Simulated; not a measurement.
## Defects on O sites of ZnO

Host: ZnO (wurtzite type, P6_3mc), a cell from the COD. Each run holds one defect in a supercell and relaxes the ions at the host's lattice; DFT with the program (plane waves and PAW, scalar-relativistic, PBE). Charged cells have a uniform background.

```
  defect  cell charge  atoms in the cell  neighbours in the host (Å)  after relaxing (Å)  change (%)  gap on the mesh (eV)
 vacancy           +2                 47                4 Zn at 1.98           2.27–2.39       +17.4                   0.4
 N for O           -1                 48                4 Zn at 1.98                1.91        -3.5                   0.2
 S for O            0                 48                4 Zn at 1.98           2.21–2.24       +12.3                   0.8
As for O           -1                 48                4 Zn at 1.98           2.26–2.29       +14.9                  none
Se for O            0                 48                4 Zn at 1.98           2.29–2.34       +16.9                   0.5
Te for O            0                 48                4 Zn at 1.98                   ?           ?                     ?
```

Question: Estimate the withheld values for Te for O.

Answer: after relaxing (Å): 2.43–2.50; change (%): +24.1; gap on the mesh (eV): none. The neighbours move outwards for vacancy (+2), S for O, As for O (-1), Se for O and Te for O. They move inwards for N for O (-1). The widest shell is that of Te for O (+24.1 %), the tightest that of N for O (-1) (-3.5 %). Over the substituted atoms the rank correlation of the mean distance with the covalent radius of the new atom is 1.00; the charge of the cells differs too.

A straight line through the other 4 rows, mean distance = 1.353 + 0.795 × covalent radius (rms miss 0.02 Å), gives 2.45 Å for covalent radius = 1.38, outside the range of the rows; the run gives 2.45 Å, no farther from the line than the rows themselves.

The perfect cells hold 48 atoms, so the defects feel their images. No gap above 0.1 eV remains in the cells of As for O (-1) and Te for O, so the state there may be spread over the cell or only partly filled; the count of electrons, a small gap of the host in PBE or the small cell can cause that. The calculated pressure of the neutral cells reaches 10 GPa. The atoms started on their sites, so minima off the site may be missed. Runs in which the defect rebuilt its surroundings (a neighbour moved by more than 0.75 Å, or the shell split) are left out, so the table shows the tamer cases.

Timing: 6 timed runs behind this (inputs of 47 to 48 atoms) took 2.9 to 8.6 min of wall time each (median 6.4 min), on 4 threads of various AMD EPYC and Intel Xeon processors. Launch command: `dft run input.yaml --threads 4 --pin off --max-ram 8192MiB --backend cpu --events-out ev --progress --plain --runs-dir out`. The machines were shared, so the times are rough. The program was a development build.
